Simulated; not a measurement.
A run of the program is set up as follows.

Contents of input.yaml:

```yaml
crystal:
  lattice:
    - [0.0, 2.790765, 2.790765]
    - [2.790765, 0.0, 2.790765]
    - [2.790765, 2.790765, 0.0]
  atoms:
    - { symbol: Hg, position: [0.0, 0.0, 0.0] }
    - { symbol: S, position: [0.5, 0.5, 0.5] }
kpoints:
  mp_grid: { grid: [8, 8, 8] }
scf:
  occupations: { method: fermi_dirac, width: 0.05 }
hamiltonian:
  xc: pbesol
  pseudopotentials: { kind: all_electron, lapw: { basis_error: 0.001 } }
output:
  forces: true
  stress: true
relax:
  f_tol: 0.01
  max_steps: 60
  cell: {}
```

Potentials or basis: all-electron LAPW, scalar-relativistic.

Launch:

```console
$ dft run input.yaml --threads 1 --pin off --max-ram 3072MiB --backend cpu --events-out ev --progress --plain --runs-dir out
```

Task: What does it give for the relaxed cell?

Result: a = 3.854 Å, b = 3.854 Å, c = 3.854 Å, α = 60.00°, β = 60.00°, γ = 60.00°.

Task: What does it give for the relaxed volume?

Result: 20.24 Å³/atom.

Task: Estimate the space group after relaxing (to 0.05 Å).

Result: Fm-3m (No. 225).

Step by step:
| step | energy change (eV) | largest force (eV/Å) | volume (Å³) |
| --- | --- | --- | --- |
| 1 | 0.0000 | 0.0000 | 43.47 |
| 2 | -0.0197 | 0.0000 | 38.45 |
| 3 | -0.0485 | 0.0000 | 40.80 |
| 4 | -0.0491 | 0.0000 | 40.52 |
| 5 | -0.0491 | 0.0000 | 40.49 |
| 6 | -0.0491 | 0.0000 | 40.49 |

Spin-orbit coupling is left out, which matters for the levels of Hg.

Run time: the PBEsol cell relaxation behind this (2 atoms in its input) took 25 s (wall time) on one thread of Arm Neoverse V1, with a peak memory of 0.3 GiB. The host was shared with other jobs. The program was a development build.
